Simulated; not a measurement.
# NaNbSe2 (P6_3/mmc): one cell, many starting occupations (series 2), part 2 of 2

Task: map the metastable states of NaNbSe2 (P6_3/mmc) by varying the start. Cell and atoms stay fixed.

DFT LDA+U (U_eff = 2 eV on Nb d), plane waves, PAW. Earlier steps stand in the parts before.

## Step 5: Random orbitals: fully mixed, one electron more

Input file input.yaml:

```yaml
crystal:
  lattice:
    - [3.47599849, 0.0, 0.0]
    - [-1.73799924, 3.01030299, 0.0]
    - [0.0, 0.0, 15.36600155]
  atoms:
    - { symbol: Na, position: [0.0, 0.0, 0.0] }
    - { symbol: Na, position: [0.0, 0.0, 0.5] }
    - { symbol: Nb, position: [0.0, 0.0, 0.25], spin: 3.0 }
    - { symbol: Nb, position: [0.0, 0.0, 0.75], spin: -3.0 }
    - { symbol: Se, position: [0.3333333333, 0.6666666667, 0.141] }
    - { symbol: Se, position: [0.6666666667, 0.3333333333, 0.641] }
    - { symbol: Se, position: [0.3333333333, 0.6666666667, 0.359] }
    - { symbol: Se, position: [0.6666666667, 0.3333333333, 0.859] }
basis:
  ecutwfc: 420
  ecutrho_ratio: 4
kpoints:
  mp_grid: { grid: [6, 6, 2] }
hamiltonian:
  xc: lda
  hubbard:
    sites:
      - { site: 2, l: d, u_eff: 2.0, starting_ns: [{ spin: up, occupation_matrix: s2up }, { spin: down, occupation_matrix: s2down }] }
      - { site: 3, l: d, u_eff: 2.0, starting_ns: [{ spin: up, occupation_matrix: s3up }, { spin: down, occupation_matrix: s3down }] }
    occupation_matrices:
      s2up:
        matrix:
          - [0.47528, -0.07402, -0.44235, -0.0986, 0.11983]
          - [-0.07402, 0.82955, 0.04908, -0.29798, 0.13047]
          - [-0.44235, 0.04908, 0.47178, 0.16418, 0.00688]
          - [-0.0986, -0.29798, 0.16418, 0.33032, 0.27026]
          - [0.11983, 0.13047, 0.00688, 0.27026, 0.84308]
      s2down:
        matrix:
          - [0.02, 0.0, 0.0, 0.0, 0.0]
          - [0.0, 0.02, 0.0, 0.0, 0.0]
          - [0.0, 0.0, 0.02, 0.0, 0.0]
          - [0.0, 0.0, 0.0, 0.02, 0.0]
          - [0.0, 0.0, 0.0, 0.0, 0.02]
      s3up:
        matrix:
          - [0.02, 0.0, 0.0, 0.0, 0.0]
          - [0.0, 0.02, 0.0, 0.0, 0.0]
          - [0.0, 0.0, 0.02, 0.0, 0.0]
          - [0.0, 0.0, 0.0, 0.02, 0.0]
          - [0.0, 0.0, 0.0, 0.0, 0.02]
      s3down:
        matrix:
          - [0.23821, 0.07175, 0.32829, -0.07515, 0.20276]
          - [0.07175, 0.28984, 0.24212, -0.18032, -0.29538]
          - [0.32829, 0.24212, 0.71094, 0.1102, 0.02131]
          - [-0.07515, -0.18032, 0.1102, 0.90995, -0.056]
          - [0.20276, -0.29538, 0.02131, -0.056, 0.80107]
    ns_hold: until_converged
scf:
  occupations: { method: gaussian, width: 0.05 }
  lower_state_search: "off"
  max_iter: 150
output:
  forces: true
  stress: true
  eigenvalues: true
  populations: true
  hubbard: { sites: [{ site: 2, l: d }, { site: 3, l: d }] }
magnetization:
  spin_polarized: true
```

The typed matrices are held until the SCF converges, then released.

The run is started by

```bash
$ dft run input.yaml --threads 4 --pin off --max-ram 6144MiB --backend cpu --events-out ev --progress --plain --runs-dir out
```

The program printed, cut to the lines that bear on the results:

```text
Warning: crystal.symmetry: narrowed to the stabiliser of the occupation matrices — unitary ops 12 → 1, anti-unitary 12 → 0; lowered by the specified shells (site 2, l: d), (site 3, l: d); largest admitted image defect 4.4e-16, smallest excluded 5.3e-1 — at a splitting's scale: the group [...]
Warning: RAYON_NUM_THREADS=4 ignored (pool sized by the plan → 4); use --threads N
Na: projections on atomic orbitals take those of the free atom [He] 2s2 2p6 3s1, of charge +0.00 (hamiltonian.pseudopotentials.projection_atoms); the dataset's partial waves leave at most 1.8e-8 of an orbital's norm unspanned inside its sphere
Nb: projections on atomic orbitals take those of the free atom [Ar 3d10] 4s2 4p6 4d4 5s1, of charge +0.00 (hamiltonian.pseudopotentials.projection_atoms); the dataset's partial waves leave at most 4.9e-6 of an orbital's norm unspanned inside its sphere
Se: projections on atomic orbitals take those of the free atom [Ar] 3d10 4s2 4p4, of charge +0.00 (hamiltonian.pseudopotentials.projection_atoms); the dataset's partial waves leave at most 2.3e-6 of an orbital's norm unspanned inside its sphere
[...]
Pseudopotentials: kind: paw
Pseudopotential: Na, paw, valence charge 9, recommended cutoff 420 eV (normal), Na.paw
[...]
WARN: the starting moments were not kept: the SCF closed with an absolute magnetisation of 1.1e-5 μB, where they sum to 6 μB in size (2 sites). That is at most 0.1 of that sum. Measured as dr2_m measures the in/out step, that magnetisation stands 1.8e-11 eV from none, at or under the [...]
WARN: hamiltonian.hubbard: on 4 of 4 specified blocks the occupation matrix of this SCF's result fails the test of the specified filling. At site 2 ↑ (sites count from 0 in the list of atoms of the cell that this SCF solves) the least filled combination of the orbitals specified full has [...]
     4     Se     16.3463    -0.0000
     5     Se     16.3463     0.0000
     6     Se     16.3463    -0.0000
     7     Se     16.3463    -0.0000
  spilling = 0.003234 (of n_electrons = 108.000000)
--- Occupation matrices: 2 shells (run DFT+U table (all-electron-ortho-atomic); ε = 1.45e-3) ---
  Nb2 d_4D: site group D3h (-6m2)
  Nb2 d_4D up     Tr n = 2.1455  λ = 0.358 0.358 0.446 0.446 0.539  [2× xz 0.50 E''(1.00) | 2× x2-y2 0.50 E'(1.00) | z2 1.00 A1'(1.00)]
  Nb2 d_4D dn     Tr n = 2.1455  λ = 0.358 0.358 0.446 0.446 0.539  [2× xz 0.50 E''(1.00) | 2× x2-y2 0.50 E'(1.00) | z2 1.00 A1'(1.00)]
  specified occupation → Nb2 d_4D up: matrix, ‖Δ‖_F = 1.1306, Tr Δ = +0.8045, displaced = 1.2521, d_λ = 0.9815; orbital distance = 1.6295
  specified occupation → Nb2 d_4D dn: matrix, ‖Δ‖_F = 0.9272, Tr Δ = -2.0455, displaced = 1.0228, d_λ = 0.9272; orbital distance = 0.0000
  Nb3 d_4D: site group D3h (-6m2)
  Nb3 d_4D up     Tr n = 2.1455  λ = 0.358 0.358 0.446 0.446 0.539  [2× xz 0.50 E''(1.00) | 2× x2-y2 0.50 E'(1.00) | z2 1.00 A1'(1.00)]
  Nb3 d_4D dn     Tr n = 2.1455  λ = 0.358 0.358 0.446 0.446 0.539  [2× xz 0.50 E''(1.00) | 2× x2-y2 0.50 E'(1.00) | z2 1.00 A1'(1.00)]
  specified occupation → Nb3 d_4D up: matrix, ‖Δ‖_F = 0.9272, Tr Δ = -2.0455, displaced = 1.0228, d_λ = 0.9272; orbital distance = 0.0000
  specified occupation → Nb3 d_4D dn: matrix, ‖Δ‖_F = 1.1269, Tr Δ = +0.8045, displaced = 1.2442, d_λ = 0.9815; orbital distance = 1.4222
  Tr n, λ and their labels are of the run-group-symmetrised matrices; stabiliser: 48 of 48 elements of G0×{1,Θ} (closed), max defect 9.3e-6 at τ = 3.1e-4
```

It took 2.1 min on 4 threads of Arm Neoverse V1, shared host; peak memory 1 GiB.

End state: a gap on the mesh of 0.40 eV, pressure -2.8 GPa, no moment over 0.05 μB in any sphere, largest force component 0.28 eV/Å, 1 symmetry operation imposed. The program reports that the typed filling wasn't kept.

The shells' filling, with natural orbitals sorted by occupation:

```csv
shell,channel,electrons,over 0.8,0.2 to 0.8,under 0.2
Nb 4d (atom 3),up,2.15,0,5,0
Nb 4d (atom 3),down,2.15,0,5,0
```

## Step 6: Random orbitals: drawn by pairs, first filling

Changes to input.yaml since step 5:

```diff
@@ -8,4 +8,4 @@
     - { symbol: Na, position: [0.0, 0.0, 0.5] }
-    - { symbol: Nb, position: [0.0, 0.0, 0.25], spin: 3.0 }
-    - { symbol: Nb, position: [0.0, 0.0, 0.75], spin: -3.0 }
+    - { symbol: Nb, position: [0.0, 0.0, 0.25], spin: 2.0 }
+    - { symbol: Nb, position: [0.0, 0.0, 0.75], spin: -2.0 }
     - { symbol: Se, position: [0.3333333333, 0.6666666667, 0.141] }
@@ -28,7 +28,7 @@
         matrix:
-          - [0.47528, -0.07402, -0.44235, -0.0986, 0.11983]
-          - [-0.07402, 0.82955, 0.04908, -0.29798, 0.13047]
-          - [-0.44235, 0.04908, 0.47178, 0.16418, 0.00688]
-          - [-0.0986, -0.29798, 0.16418, 0.33032, 0.27026]
-          - [0.11983, 0.13047, 0.00688, 0.27026, 0.84308]
+          - [0.25587, 0.0, 0.41042, 0.0, 0.0]
+          - [0.0, 0.73413, 0.0, 0.0, -0.41042]
+          - [0.41042, 0.0, 0.73413, 0.0, 0.0]
+          - [0.0, 0.0, 0.0, 0.02, 0.0]
+          - [0.0, -0.41042, 0.0, 0.0, 0.25587]
       s2down:
@@ -49,8 +49,8 @@
         matrix:
-          - [0.23821, 0.07175, 0.32829, -0.07515, 0.20276]
-          - [0.07175, 0.28984, 0.24212, -0.18032, -0.29538]
-          - [0.32829, 0.24212, 0.71094, 0.1102, 0.02131]
-          - [-0.07515, -0.18032, 0.1102, 0.90995, -0.056]
-          - [0.20276, -0.29538, 0.02131, -0.056, 0.80107]
-    ns_hold: until_converged
+          - [0.25587, 0.0, 0.0, 0.0, -0.41042]
+          - [0.0, 0.02, 0.0, 0.0, 0.0]
+          - [0.0, 0.0, 0.02, 0.0, 0.0]
+          - [0.0, 0.0, 0.0, 0.97, 0.0]
+          - [-0.41042, 0.0, 0.0, 0.0, 0.73413]
+    ns_hold: { iters: 12 }
 scf:
```

The typed matrices put 0.97 on the chosen orbitals and 0.02 on the others, and are held for 12 cycles.

The run is started by

```bash
$ dft run input.yaml --threads 4 --pin off --max-ram 6144MiB --backend cpu --events-out ev --progress --plain --runs-dir out
```

The program printed, cut to the lines that bear on the results:

```text
Warning: crystal.symmetry: narrowed to the stabiliser of the occupation matrices — unitary ops 12 → 1, anti-unitary 12 → 0; lowered by the specified shells (site 2, l: d), (site 3, l: d); largest admitted image defect 4.4e-16, smallest excluded 5.1e-1 — at a splitting's scale: the group [...]
Warning: RAYON_NUM_THREADS=4 ignored (pool sized by the plan → 4); use --threads N
Na: projections on atomic orbitals take those of the free atom [He] 2s2 2p6 3s1, of charge +0.00 (hamiltonian.pseudopotentials.projection_atoms); the dataset's partial waves leave at most 1.8e-8 of an orbital's norm unspanned inside its sphere
Nb: projections on atomic orbitals take those of the free atom [Ar 3d10] 4s2 4p6 4d4 5s1, of charge +0.00 (hamiltonian.pseudopotentials.projection_atoms); the dataset's partial waves leave at most 4.9e-6 of an orbital's norm unspanned inside its sphere
Se: projections on atomic orbitals take those of the free atom [Ar] 3d10 4s2 4p4, of charge +0.00 (hamiltonian.pseudopotentials.projection_atoms); the dataset's partial waves leave at most 2.3e-6 of an orbital's norm unspanned inside its sphere
[...]
[... 2 set-up lines as earlier in the session ...]
[...]
WARN: the starting moments were not kept: the SCF closed with an absolute magnetisation of 2.3e-6 μB, where they sum to 4 μB in size (2 sites). That is at most 0.1 of that sum. Measured as dr2_m measures the in/out step, that magnetisation stands 3.0e-13 eV from none, at or under the [...]
WARN: hamiltonian.hubbard: on 4 of 4 specified blocks the occupation matrix of this SCF's result fails the test of the specified filling. At site 2 ↑ (sites count from 0 in the list of atoms of the cell that this SCF solves) the least filled combination of the orbitals specified full has [...]
     4     Se     16.3463     0.0000
     5     Se     16.3463    -0.0000
     6     Se     16.3463     0.0000
     7     Se     16.3463    -0.0000
  spilling = 0.003234 (of n_electrons = 108.000000)
--- Occupation matrices: 2 shells (run DFT+U table (all-electron-ortho-atomic); ε = 4.88e-4) ---
  Nb2 d_4D: site group D3h (-6m2)
  Nb2 d_4D up     Tr n = 2.1455  λ = 0.358 0.358 0.446 0.446 0.539  [2× xz 0.50 E''(1.00) | 2× x2-y2 0.50 E'(1.00) | z2 1.00 A1'(1.00)]
  Nb2 d_4D dn     Tr n = 2.1455  λ = 0.358 0.358 0.446 0.446 0.539  [2× xz 0.50 E''(1.00) | 2× x2-y2 0.50 E'(1.00) | z2 1.00 A1'(1.00)]
  specified occupation → Nb2 d_4D up: matrix, ‖Δ‖_F = 1.1202, Tr Δ = -0.1455, displaced = 1.2380, d_λ = 0.9325; orbital distance = 1.6599
  specified occupation → Nb2 d_4D dn: matrix, ‖Δ‖_F = 0.9272, Tr Δ = -2.0455, displaced = 1.0228, d_λ = 0.9272; orbital distance = 0.0000
  Nb3 d_4D: site group D3h (-6m2)
  Nb3 d_4D up     Tr n = 2.1455  λ = 0.358 0.358 0.446 0.446 0.539  [2× xz 0.50 E''(1.00) | 2× x2-y2 0.50 E'(1.00) | z2 1.00 A1'(1.00)]
  Nb3 d_4D dn     Tr n = 2.1455  λ = 0.358 0.358 0.446 0.446 0.539  [2× xz 0.50 E''(1.00) | 2× x2-y2 0.50 E'(1.00) | z2 1.00 A1'(1.00)]
  specified occupation → Nb3 d_4D up: matrix, ‖Δ‖_F = 0.9272, Tr Δ = -2.0455, displaced = 1.0228, d_λ = 0.9272; orbital distance = 0.0000
  specified occupation → Nb3 d_4D dn: matrix, ‖Δ‖_F = 1.0017, Tr Δ = -0.1455, displaced = 1.1000, d_λ = 0.9325; orbital distance = 1.1188
  Tr n, λ and their labels are of the run-group-symmetrised matrices; stabiliser: 48 of 48 elements of G0×{1,Θ} (closed), max defect 4.1e-6 at τ = 1.0e-4
```

It took 91 s on 4 threads of Arm Neoverse V1, shared host; peak memory 1 GiB.

It ends with a gap on the mesh of 0.40 eV, pressure -2.8 GPa, no moment over 0.05 μB in any sphere, largest force component 0.28 eV/Å, 1 symmetry operation imposed. The program reports that the typed filling wasn't kept.

How the shells are filled (orbitals counted by the eigenvalues of the occupation matrices):

```csv
shell,channel,electrons,over 0.8,0.2 to 0.8,under 0.2
Nb 4d (atom 3),up,2.15,0,5,0
Nb 4d (atom 3),down,2.15,0,5,0
```

## Step 7: All runs side by side

This closing draws on all 2 parts.

Energies count from the lowest free state and have the smearing extrapolated to zero.

| start | energy (meV/atom) | gap (eV) | pressure (GPa) | largest moment (μB) | SCF cycles | time |
| --- | --- | --- | --- | --- | --- | --- |
| random orbitals: drawn by pairs, first filling (earlier series) | 0.0 | 0.40 | -2.8 | 0.00 | 19 | 58 s |
| random orbitals: single harmonics, second filling | 0.0 | 0.40 | -2.8 | 0.00 | 29 | 59 s |
| random orbitals: single harmonics, first filling | 0.0 | 0.40 | -2.8 | 0.00 | 28 | 54 s |
| random orbitals: drawn by pairs, first filling | 0.0 | 0.40 | -2.8 | 0.00 | 34 | 91 s |
| random orbitals: fully mixed, one electron more | 0.0 | 0.40 | -2.8 | 0.00 | 41 | 2.1 min |
| random orbitals: fully mixed, first filling | 0.0 | 0.40 | -2.8 | 0.00 | 34 | 95 s |

The 6 free runs end within about 1 meV/atom of each other. The lowest state found need not be the ground state, and the geometry wasn't relaxed for any of them.
